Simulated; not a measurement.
**ZrO2 (P2_1/c): a vacancy on Zr**

An exercise on one series of results from a longer session: the logs are not shown, and one member is left open.

Program: an electronic-structure code. Level of theory: DFT PBE, scalar-relativistic, plane waves, PAW. These are calculated values, not measurements.

4 further runs of the same task are left out: 4 set aside as unsound or not needed.

### The system as given

The cell holds 23 atoms (O16Zr7): a = 6.817 Å, b = 7.376 Å, c = 7.376 Å, α = 90.58°, β = 116.25°, γ = 116.25°.

The coordinates of this cell stand in the input of its own run.

The host was relaxed before at PBE: a = 5.190 Å, b = 5.242 Å, c = 5.378 Å, α = 90.00°, β = 99.68°, γ = 90.00° (conventional cell), 12.019 Å³/atom.

Places, in fractions of the supercell: a vacancy on Zr at (0.210, 0.445, 0.489). Its neighbours start displaced at random by about 0.03 Å.

The first run:

input.yaml reads:

```yaml
crystal:
  lattice:
    - [5.189566491, 0.0, -0.0119863926]
    - [0.0, 5.2420801573, 0.0]
    - [-0.8921257158, 0.0, 5.3037414908]
  atoms:
    - { symbol: Zr, position: [0.7242321852, 0.9562064421, 0.7899661589] }
    - { symbol: Zr, position: [0.7242321852, 0.5437935579, 0.2899661589] }
    - { symbol: Zr, position: [0.2757678148, 0.4562064421, 0.7100338411] }
    - { symbol: Zr, position: [0.2757678148, 0.0437935579, 0.2100338411] }
    - { symbol: O, position: [0.0649840334, 0.1736495758, 0.8500018291] }
    - { symbol: O, position: [0.0649840334, 0.3263504242, 0.3500018291] }
    - { symbol: O, position: [0.5490158619, 0.2567540134, 0.0244693451] }
    - { symbol: O, position: [0.4509841381, 0.7567540134, 0.4755306549] }
    - { symbol: O, position: [0.5490158619, 0.2432459866, 0.5244693451] }
    - { symbol: O, position: [0.4509841381, 0.7432459866, 0.9755306549] }
    - { symbol: O, position: [0.9350159666, 0.6736495758, 0.6499981709] }
    - { symbol: O, position: [0.9350159666, 0.8263504242, 0.1499981709] }
basis:
  ecutwfc: 420
  xc_grid: 2
kpoints:
  mp_grid: { grid: [4, 4, 4] }
  band_path: { path: [VBM, CBM], npoints: 2 }
hamiltonian:
  xc: pbe
scf:
  occupations: { method: gaussian, width: 0.02 }
output:
  forces: true
  stress: true
  eigenvalues: true
```

On the command line:

```sh
$ dft run input.yaml --threads 8 --pin off --max-ram 16384MiB --backend cpu --events-out ev --progress --plain --runs-dir out
```

Steps of the session up to this table: Band edges of the host over the zone; Dielectric tensors of the host, without U; The perfect crystal in the supercell of 24 atoms; Charge 0, atoms relaxed; More of the same log: V_Zr, charge +0, atoms relaxed at the host's cell; Charge -1, atoms relaxed; More of the same log: V_Zr, charge -1, atoms relaxed at the host's cell; Charge -4, atoms relaxed.

One table of the session follows, with a row left open; its other results are not shown here.

```
      state  cell moment (μB)
ideal sites              0.00
   charge 0              4.00
  charge -1                 ?
  charge -4              0.00
```

**Question.** Estimate the row for charge -1.

**Answer.** cell moment (μB): 3.00. In the column «cell moment (μB)» it lies between charge -4 (0.00) and charge 0 (4.00).

Caveats from the session: The program doubts the potential alignment. Warnings in the runs' records: seeded moment not kept.

Timing: 7 of the runs behind this took 1.6 s to 2.2 min of wall time each (median 44 s), on 8 threads of Arm Neoverse V1. For example: PBE single point (24 atoms), 1.6 s; PBE cell relaxation (12 atoms), 29 s; PBE relaxation (3 runs, 23 atoms), 44 s to 2.2 min each; PBE phonon run, 2.1 min. This isn't a like-for-like benchmark. The machines were shared, and the program was a development build.
